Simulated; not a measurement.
Input and command of a plane-wave DFT calculation:

```yaml
crystal:
  lattice:
    - [2.5288044126, 1.4600059084, 4.430900168]
    - [-2.5288044126, 1.4600059084, 4.430900168]
    - [0.0, -2.9200118167, 4.430900168]
  atoms:
    - { symbol: Al, position: [0.0, 0.0, 0.0] }
    - { symbol: Al, position: [0.5, 0.5, 0.5] }
    - { symbol: Al, position: [0.6936681845, 0.6936681845, 0.6936681845] }
    - { symbol: Al, position: [0.3063318155, 0.3063318155, 0.3063318155] }
    - { symbol: O, position: [0.3955187886, 0.1086829038, 0.7208539105] }
    - { symbol: O, position: [0.8913170962, 0.2791460895, 0.6044812114] }
    - { symbol: O, position: [0.2791460895, 0.6044812114, 0.8913170962] }
    - { symbol: O, position: [0.7208539105, 0.3955187886, 0.1086829038] }
    - { symbol: O, position: [0.1086829038, 0.7208539105, 0.3955187886] }
    - { symbol: O, position: [0.6044812114, 0.8913170962, 0.2791460895] }
basis:
  ecutwfc: 420
kpoints:
  mp_grid: { grid: [6, 6, 6] }
hamiltonian:
  xc: lda
scf:
  occupations: { method: gaussian, width: 0.05 }
output:
  forces: true
  stress: true
  eigenvalues: true
  write_density: true
  write_potential: true
  elf: true
  volumetric_format: npy
```

```bash
dft run input.yaml --threads 2 --pin off --max-ram 5120MiB --backend cpu --events-out ev --progress --plain --runs-dir out
```

Processor: AMD EPYC 7R43 64-Core Processor (Zen 3), 2 threads, on a host shared with other jobs.

How long does it run, and how much memory does it take?

About 3.6 s on 2 threads of AMD EPYC 7R43 64-Core Processor (Zen 3), with other jobs on the host, peak memory 0.43 GiB. It solves 34 bands at 40 k points (the mesh reduced by symmetry) with about 1911 plane waves, in 6 SCF iterations.
